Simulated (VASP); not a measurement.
Input of a VASP 6.6.1 run:

File INCAR:

```
ALGO = Normal
EDIFF = 1E-6
ENCUT = 520
ISIF = 2
ISMEAR = 0
IVDW = 12
LASPH = T
LCHARG = T
LELF = T
LMIXTAU = T
LREAL = F
LVHAR = T
LWAVE = F
METAGGA = R2SCAN
NBANDS = 44
NELM = 80
PREC = Accurate
SIGMA = 0.05
VDW_A1 = 0.49484001
VDW_A2 = 5.73083694
VDW_S6 = 1.0
VDW_S8 = 0.78981345
```

Contents of KPOINTS:

```
k-points
0
Monkhorst-Pack
  7 7 7
```

Contents of POSCAR:

```
KNbO3
1.0
    4.0291827800      0.0000000000      0.0000000000
    0.0000000000      4.0291827800      0.0000000000
    0.0000000000      0.0000000000      4.0291827800
Nb K O
1 1 3
Cartesian
    2.0145913900      2.0145913900      2.0145913900
    0.0000000000      0.0000000000      0.0000000000
    2.0145913900      2.0145913900      0.0000000000
    2.0145913900      0.0000000000      2.0145913900
    0.0000000000      2.0145913900      2.0145913900
```

Potentials or basis: VASP PAW PBE potentials, release 64 (Nb_sv, K_sv, O).

The run is started by

```sh
$ cat potpaw_PBE.64/Nb_sv/POTCAR potpaw_PBE.64/K_sv/POTCAR potpaw_PBE.64/O/POTCAR > POTCAR
$ mpirun -np 1 vasp_std > vasp.out
```

(1) Estimate the pressure.

(2) Predict the dispersion energy per atom.

## Answers

(1) -5.8 GPa.

(2) -0.113 eV.

Caveat: the PAW data sets were made with another functional, which shifts forces and pressure a little.

The r2SCAN+D3(BJ) single point behind this (5 atoms in its input) took 3 min of wall time on one MPI rank of Intel Xeon 6975P-C (Granite Rapids). The host was shared, so the time is rough.
